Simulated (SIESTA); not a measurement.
# SiRu under changes of volume

One of the cells (12.399 Å³/atom); the others are scaled copies at fixed shape and fractional positions:

```
Ru Si
1.0
     2.91612    0.00000    0.00000
     0.00000    2.91612    0.00000
     0.00000    0.00000    2.91612
Ru Si
1 1
Direct
  0.00000 0.00000 0.00000
  0.50000 0.50000 0.50000
```

The cell comes from a database or a generator and needn't be the stable form of this composition.

```yaml
Program: SIESTA 5.4.2
Functional: PBEsol
Potentials_or_basis: PseudoDojo 0.4 standard (PBEsol files)
Basis: DZP (energy shift 0.003 Ry; two zetas on semicore shells)
Grid_cutoff: 800 Ry
Energy_shift: 0.003 Ry
k_mesh: 9 × 9 × 9
Occupations: fermi-dirac, width 0.05 eV
Spin: no spin polarisation
```

```tsv
volume (Å³/atom)	energy over the lowest point (meV/atom)	pressure (GPa)
11.655	?	?
11.903	22.44	13.6
12.151	6.51	7.2
12.399	0.00	1.2
12.647	2.17	-4.0
12.895	11.96	-8.7
13.143	28.76	-12.9
```

**Question.** What does the run at 11.655 Å³/atom give?

**Answer.** Energy over the lowest point 48.93 meV/atom; pressure 20.9 GPa.

Worked out: A Birch-Murnaghan fit of order 3 (a polynomial in V^(-2/3)) to the other rows has its minimum at 12.46 Å³/atom with B0 = V·E''(V) = 271 GPa and B' = 4.2. It gives 48.95 meV/atom at 11.655 Å³/atom, against the run's 48.93, and -dE/dV = 20.8 GPa, against 20.9.

Energies are extrapolated to zero smearing.

Caveats: the basis of atomic orbitals isn't converged, which shifts pressures, moduli and gaps.

Cost: 7 timed runs behind this (PBEsol single point; inputs of 2 atoms) took 86 s to 1.7 min of wall time each (median 94 s), on one thread of Arm Neoverse V1. Launch command of the longest: `siesta SiRu.fdf > SiRu.out 2>&1`. The hosts were shared, so the times are rough.
